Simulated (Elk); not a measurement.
# CuPt (R-3m) in Elk: reference runs

Aim: a first look at CuPt with PBEsol, on the cell as given and on a disturbed one.

Program: Elk 11.2.3 (patched build). These are calculated values, not measurements. Logs are shortened: lines on timing, memory, paths and dates and some standing lists are left out, and cuts for length are marked.

## Step 1: The crystal as given

The structure is trigonal, space group R-3m (No. 166). Conventional cell: a = 2.725 Å, b = 2.725 Å, c = 12.733 Å, α = 90.00°, β = 90.00°, γ = 120.00°. Pt (site symmetry -3m) is surrounded by 6 Cu at 2.64 Å and 6 Pt at 2.72 Å. Cu (site symmetry -3m) is surrounded by 6 Pt at 2.64 Å and 6 Cu at 2.72 Å.

The cell comes from a database or a generator and needn't be the stable form of this composition.

## Step 2: Single point, PBEsol

elk.in reads:

```
tasks
  0
  33
  43
  53

xctype
  22

rgkmax
  10.0

gmaxvr
  20.0

lmaxapw
  10

lmaxo
  10

nrmtscf
  1.5

nxlo
  2

lorbcnd
  .true.

nempty
  8

epspot
  1e-06

epsengy
  1e-05

maxscl
  120

stype
  3

swidth
  0.001837466

tforce
  .true.

plot3d
  0 0 0
  1 0 0
  0 1 0
  0 0 1
  23 23 23

tshift
  .false.

sppath
  './'

avec
  2.57436817484 1.48631215875 8.02085747940
  -2.57436817484 1.48631215875 8.02085747940
  0.00000000000 -2.97262431751 8.02085747940

atoms
  2
  'Pt.in'
  1
  0.5000000000 0.5000000000 0.5000000000   0.000 0.000 0.000
  'Cu.in'
  1
  0.0000000000 0.0000000000 0.0000000000   0.000 0.000 0.000

ngridk
  11 11 11
```

Pt.in reads:

```
 'Pt'                                       : spsymb
 'platinum'                                 : spname
  -78.0000                                  : spzn
   355605.4401                              : spmass
  0.226455E-06    2.4100    42.0382    700    : rminsp, rmt, rmaxsp, nrmt
  22                                        : nstsp
   1   0   1   2.00000  T                   : nsp, lsp, ksp, occsp, spcore
   2   0   1   2.00000  T
   2   1   1   2.00000  T
   2   1   2   4.00000  T
   3   0   1   2.00000  T
   3   1   1   2.00000  T
   3   1   2   4.00000  T
   3   2   2   4.00000  T
   3   2   3   6.00000  T
   4   0   1   2.00000  T
   4   1   1   2.00000  T
   4   1   2   4.00000  T
   4   2   2   4.00000  T
   4   2   3   6.00000  T
   4   3   3   6.00000  F
   4   3   4   8.00000  F
   5   0   1   2.00000  T
   5   1   1   2.00000  F
   5   1   2   4.00000  F
   5   2   2   4.00000  F
   5   2   3   5.00000  F
   6   0   1   1.00000  F
   1                                        : apword
    0.1500   0  F                           : apwe0, apwdm, apwve
   0                                        : nlx
   7                                        : nlorb
   0   2                                    : lorbl, lorbord
    0.1500   0  F                           : lorbe0, lorbdm, lorbve
    0.1500   1  F
   1   2                                    : lorbl, lorbord
    0.1500   0  F                           : lorbe0, lorbdm, lorbve
    0.1500   1  F
   2   2                                    : lorbl, lorbord
    0.1500   0  F                           : lorbe0, lorbdm, lorbve
    0.1500   1  F
   3   2                                    : lorbl, lorbord
    0.1500   0  F                           : lorbe0, lorbdm, lorbve
    0.1500   1  F
   3   2                                    : lorbl, lorbord
    0.1500   0  F                           : lorbe0, lorbdm, lorbve
   -2.5235   0  T
   1   2                                    : lorbl, lorbord
    0.1500   0  F                           : lorbe0, lorbdm, lorbve
   -1.9151   0  T
   2   2                                    : lorbl, lorbord
    0.1500   0  F                           : lorbe0, lorbdm, lorbve
   -0.2143   0  T
```

Cu.in reads:

```
 'Cu'                                       : spsymb
 'copper'                                   : spname
  -29.0000                                  : spzn
   115837.2717                              : spmass
  0.371391E-06    2.0700    42.9740    500    : rminsp, rmt, rmaxsp, nrmt
  10                                        : nstsp
   1   0   1   2.00000  T                   : nsp, lsp, ksp, occsp, spcore
   2   0   1   2.00000  T
   2   1   1   2.00000  T
   2   1   2   4.00000  T
   3   0   1   2.00000  T
   3   1   1   2.00000  F
   3   1   2   4.00000  F
   3   2   2   4.00000  F
   3   2   3   6.00000  F
   4   0   1   1.00000  F
   1                                        : apword
    0.1500   0  F                           : apwe0, apwdm, apwve
   0                                        : nlx
   5                                        : nlorb
   0   2                                    : lorbl, lorbord
    0.1500   0  F                           : lorbe0, lorbdm, lorbve
    0.1500   1  F
   1   2                                    : lorbl, lorbord
    0.1500   0  F                           : lorbe0, lorbdm, lorbve
    0.1500   1  F
   2   2                                    : lorbl, lorbord
    0.1500   0  F                           : lorbe0, lorbdm, lorbve
    0.1500   1  F
   1   2                                    : lorbl, lorbord
    0.1500   0  F                           : lorbe0, lorbdm, lorbve
   -2.6152   0  T
   2   2                                    : lorbl, lorbord
    0.1500   0  F                           : lorbe0, lorbdm, lorbve
   -0.1918   0  T
```

Potentials or basis: APW+lo converged.

Command:

```sh
> OMP_NUM_THREADS=2 elk
```

INFO.OUT:

```text
┌─────────────────────────┐
│ Elk code version 11.2.3 │
└─────────────────────────┘

All units are atomic (Hartree, Bohr, etc.)

┌─────────────────────────────────────────────────┐
│ Ground-state run starting from atomic densities │
└─────────────────────────────────────────────────┘

Lattice vectors :
   2.574368175       1.486312159       8.020857479
  -2.574368175       1.486312159       8.020857479
   0.000000000      -2.972624318       8.020857479

Reciprocal lattice vectors :
   1.220335414      0.7045609800      0.2611186033
  -1.220335414      0.7045609800      0.2611186033
  0.1532587964E-16  -1.409121960      0.2611186033

Unit cell volume      :    184.1419502
Brillouin zone volume :    1.347059772

Muffin-tin inner radius fraction :   0.1000000000E-01

Nuclei treated as point charges

Species : 1 (Pt)
 parameters loaded from : Pt.in
 name : platinum
 nuclear charge    :   -78.00000000
 electronic charge :    78.00000000
 atomic mass :    355605.4401
 muffin-tin radius :    2.410000000
 number of radial points in muffin-tin :   1049
 inner part over the whole radius :   0.9997588316E-02
 number on inner part of muffin-tin    :    758
 approximate nuclear radius :   0.1029052813E-03
 number of mesh points to nuclear radius :    413
 atomic positions (lattice), magnetic fields (Cartesian) :
  1 :   0.50000000  0.50000000  0.50000000    0.00000000  0.00000000  0.00000000

Species : 2 (Cu)
 parameters loaded from : Cu.in
 name : copper
 nuclear charge    :   -29.00000000
 electronic charge :    29.00000000
 atomic mass :    115837.2717
 muffin-tin radius :    2.070000000
 number of radial points in muffin-tin :    749
 inner part over the whole radius :   0.9813250566E-02
 number on inner part of muffin-tin    :    532
 approximate nuclear radius :   0.7406004541E-04
 number of mesh points to nuclear radius :    269
 atomic positions (lattice), magnetic fields (Cartesian) :
  1 :   0.00000000  0.00000000  0.00000000    0.00000000  0.00000000  0.00000000

Total number of atoms per unit cell :    2
Total muffin-tin volume :    95.78617145
 ratio of muffin-tin to unit cell volume :   0.5201757196

Spin treatment :
 spin-unpolarised

Number of Bravais lattice symmetries :   12
Number of crystal symmetries         :   12
Crystal has inversion symmetry
Real symmetric eigensolver will be used

k-point grid :     11    11    11
k-point offset :    0.000000000       0.000000000       0.000000000
[... 93 lines left out ...]
 total in muffin-tins        :    103.1954740
 total calculated charge     :    106.9975907
 total charge                :    107.0000000
 error                       :   0.2409281170E-02

┌─────────────────┐
│ Loop number : 2 │
└─────────────────┘

Energies :
 Fermi                       :     0.25262589391522
 sum of occupied eigenvalues :     -12280.077649448
 electron kinetic            :      22768.515898150
 core electron kinetic       :      21773.865087950
 Coulomb                     :     -42446.980129952
 Coulomb potential           :     -34508.163793962
 nuclear-nuclear             :     -1989.6552687827
 electron-nuclear            :     -46452.364547823
 Madelung                    :     -25192.898232971
 xc potential                :     -540.42975363627
 exchange                    :     -410.35295481978
 correlation                 :     -6.9655317636096
 electron entropic           :    -0.53264913880851E-03
 total energy                :     -20095.783251035
[... 9 lines left out ...]
Charges :
 core                        :    60.00000000
 valence                     :    47.00000000
 interstitial                :    3.782506560
 muffin-tins (core leakage)
  species : 1 (Pt)
   atom 1                    :    76.21737879     (  0.1312265446E-02)
  species : 2 (Cu)
   atom 1                    :    27.00011465     (  0.1094002111E-02)
 total in muffin-tins        :    103.2174934
 total calculated charge     :    106.9975983
 total charge                :    107.0000000
 error                       :   0.2401717774E-02

RMS change in Kohn-Sham potential (target) :   0.2393007168     (  0.1000000000E-05)
Absolute change in total energy (target)   :   0.7481967593E-01 (  0.1000000000E-04)

[... 15 loops left out; their totals and residuals stand in TOTENERGY.OUT and RMSDVS.OUT ...]

┌──────────────────┐
│ Loop number : 18 │
└──────────────────┘

Energies :
 Fermi                       :     0.40302898951659
 sum of occupied eigenvalues :     -12266.913446588
 electron kinetic            :      22783.675287970
 core electron kinetic       :      21774.717666773
 Coulomb                     :     -42460.550076189
 Coulomb potential           :     -34499.854143748
 nuclear-nuclear             :     -1989.6552687827
 electron-nuclear            :     -46487.833492035
 Madelung                    :     -25210.623004315
 xc potential                :     -550.73459080983
 exchange                    :     -411.43596731684
 correlation                 :     -6.9712891030636
 electron entropic           :    -0.34982674613384E-03
 total energy                :     -20095.282394466
[... 9 lines left out ...]
Charges :
 core                        :    60.00000000
 valence                     :    47.00000000
 interstitial                :    3.269593002
 muffin-tins (core leakage)
  species : 1 (Pt)
   atom 1                    :    76.23566610     (  0.1194615371E-02)
  species : 2 (Cu)
   atom 1                    :    27.49474090     (  0.1000481723E-02)
 total in muffin-tins        :    103.7304070
 total calculated charge     :    106.9978082
 total charge                :    107.0000000
 error                       :   0.2191829478E-02

RMS change in Kohn-Sham potential (target) :   0.3157442626E-07 (  0.1000000000E-05)
Absolute change in total energy (target)   :   0.6027334166E-05 (  0.1000000000E-04)

Convergence targets achieved

┌──────────────────┐
│ Loop number : 19 │
└──────────────────┘

Energies :
 Fermi                       :     0.40302898806727
 sum of occupied eigenvalues :     -12266.913446882
 electron kinetic            :      22783.675288362
 core electron kinetic       :      21774.717666792
 Coulomb                     :     -42460.550076753
 Coulomb potential           :     -34499.854144176
 nuclear-nuclear             :     -1989.6552687827
 electron-nuclear            :     -46487.833492718
 Madelung                    :     -25210.623004665
 xc potential                :     -550.73459106761
 exchange                    :     -411.43596735955
 correlation                 :     -6.9712891033174
 electron entropic           :    -0.34982677171084E-03
 total energy                :     -20095.282394681
[... 9 lines left out ...]
Charges :
 core                        :    60.00000000
 valence                     :    47.00000000
 interstitial                :    3.269592992
 muffin-tins (core leakage)
  species : 1 (Pt)
   atom 1                    :    76.23566608     (  0.1194615376E-02)
  species : 2 (Cu)
   atom 1                    :    27.49474093     (  0.1000481717E-02)
 total in muffin-tins        :    103.7304070
 total calculated charge     :    106.9978082
 total charge                :    107.0000000
 error                       :   0.2191829477E-02

┌──────────────────────────────┐
│ Self-consistent loop stopped │
└──────────────────────────────┘

Warning : core states of species 1 leak from the muffin-tin :   0.1194615376E-02

Warning : core states of species 2 leak from the muffin-tin :   0.1000481717E-02

Wrote STATE.OUT

Warning : forces can be off the total's slope at a low rgkmax or by a GGA

Forces :
 species :    1 (Pt)
  atom :    1
   Hellmann-Feynman          :     0.00000000    0.00000000    0.00000000
   IBS                       :    -0.00000000   -0.00000000   -0.00000000
   total force               :    -0.00000000   -0.00000000   -0.00000000
   total magnitude           :     0.00000000
 species :    2 (Cu)
  atom :    1
   Hellmann-Feynman          :     0.00000000    0.00000000   -0.00000000
   IBS                       :    -0.00000000    0.00000000    0.00000000
   total force               :     0.00000000    0.00000000    0.00000000
   total magnitude           :     0.00000000
```

Run time: 4.5 min. Hardware: 2 threads of Arm Neoverse V2, shared host; peak memory 0.28 GiB.

Results:

* Free energy: -546820.4910 eV
* Band gap on the k mesh: none (metal or under the smearing width)
* Density of states at the Fermi level: 1.10 states/eV per cell

Levels at points of the mesh, in eV from the Fermi level:
```tsv
k point	band 20	band 21	band 22	band 23	band 24	band 25	band 26	band 27	band 28	band 29
(0.00, 0.00, 0.00)	-2.49	-1.63	-1.63	-0.22	-0.22	-0.04	5.98	15.42	18.56	18.59
```

Caveat: forces at this basis size can be off by some per cent; some core charge leaks from the spheres. Spin-orbit coupling is left out, which matters for the levels of Pt.

## Step 3: Single point, PBEsol (atoms moved at random, drawn with an rms of 0.05 Å)

elk.in reads:

```
tasks
  0

xctype
  22

rgkmax
  8.0

gmaxvr
  14.0

lmaxapw
  10

lmaxo
  10

nrmtscf
  1.5

nempty
  8

epspot
  1e-06

epsengy
  1e-05

maxscl
  120

stype
  3

swidth
  0.001837466

tforce
  .true.

sppath
  './'

avec
  2.57436817484 1.48631215875 8.02085747940
  -2.57436817484 1.48631215875 8.02085747940
  0.00000000000 -2.97262431751 8.02085747940

atoms
  2
  'Pt.in'
  1
  0.5028650000 0.5027980000 0.4888620000   0.000 0.000 0.000
  'Cu.in'
  1
  -0.0046420000 -0.0150210000 0.0120970000   0.000 0.000 0.000

ngridk
  11 11 11
```

Pt.in is that of step 2.

Cu.in is that of step 2.

Potentials or basis: APW+lo.

Command:

```sh
> OMP_NUM_THREADS=2 elk
```

It took 19 min on 2 threads of Arm Neoverse V2, shared host; peak memory 0.34 GiB.

The run converged. Its results:

```yaml
Free_energy: -546820.2618 eV
Largest_force: 0.166 eV/Å
Band_gap_on_the_k_mesh: none (metal or under the smearing width)
Density_of_states_at_the_Fermi_level: 1.07 states/eV per cell
```

Forces in eV/Å, atoms in the order of the input:
```
Pt   0.033 -0.133 -0.093
Cu  -0.033  0.133  0.093
```

Levels at points of the mesh, in eV from the Fermi level:
| k point | band 22 | band 23 | band 24 | band 25 | band 26 | band 27 |
| --- | --- | --- | --- | --- | --- | --- |
| (0.00, 0.00, 0.00) | -1.63 | -0.22 | -0.22 | -0.04 | 5.98 | 15.46 |

Caveat: forces at this basis size can be off by some per cent; some core charge leaks from the spheres. The run has no spin-orbit coupling, so splittings on Pt are missing.
